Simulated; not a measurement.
# NiCl2, one cell by several methods

```xyz
3
Lattice="1.7415 1.0055 5.8000 -1.7415 1.0055 5.8000 0.0000 -2.0109 5.8000" Properties=species:S:1:pos:R:3 pbc="T T T"
Ni    0.0000    0.0000    0.0000
Cl    0.0000    0.0000    4.4387
Cl    0.0000    0.0000   12.9613
```

Atom numbers follow the list: Ni1, Cl2, Cl3.

The cell is COD entry 2310380, as deposited and not checked against the literature; nothing was relaxed.

Semilocal functionals without U often leave such compounds metallic or with too small a gap, and the real magnetic order may differ.

The magnetic state is the one reached from the start moments; no search over orders was made, so it needn't be the ground state.

All numbers are computed: DFT, PBE, PAW with the program's default frozen-core files, scalar-relativistic; DFT, PBE, all-electron PAW with datasets made for the crystal, scalar-relativistic; DFT, PBE, all-electron LAPW, scalar-relativistic.

For PAW: a Γ-centred 12×12×12 k mesh, Fermi–Dirac smearing of 0.08 eV, cutoff 420 eV, spin-polarised from start moments Ni1 1.5 μB. The crystal-made all-electron datasets (AE datasets) take a cutoff of 280 eV at this cell. LAPW targets a basis error of 0.5 meV/atom. The runs share mesh, smearing and spin set-up. Plane-wave (PAW) pressures include the program's estimate of the Pulay term.

Stress and pressure are positive in compression.

Levels count from the top of the valence band.

| quantity | PAW | AE datasets | LAPW |
| --- | --- | --- | --- |
| pressure (GPa) | -0.98 | -0.94 | -0.93 |
| stress xx (GPa) | -0.71 | -0.67 | -0.67 |
| stress zz (GPa) | -1.51 | -1.46 | -1.46 |
| force on Cl2, z (eV/Å) | 0.496 | 0.489 | 0.489 |
| band gap (eV) | 1.092 | 1.125 | 1.125 |
| moment of the cell (μB) | 2.000 | 2.000 | 2.000 |
| highest filled spin-up level at S0 (eV) | -0.539 | -0.545 | -0.545 |
| lowest empty spin-up level at S0 (eV) | 6.089 | 6.101 | 6.101 |
| highest filled spin-up level at H2 (eV) | -0.525 | -0.530 | -0.530 |
| lowest empty spin-up level at H2 (eV) | 6.073 | 6.085 | 6.085 |
| highest filled spin-up level at F (eV) | -0.105 | -0.106 | -0.106 |
| lowest empty spin-up level at F (eV) | 4.841 | 4.855 | 4.855 |

PAW's pressure differs from the LAPW value by -0.04 GPa.

Cost: 3 timed runs behind this (inputs of 3 atoms) took 50 s to 2.6 min of wall time each, on one thread (processor not recorded). The program was a development build.
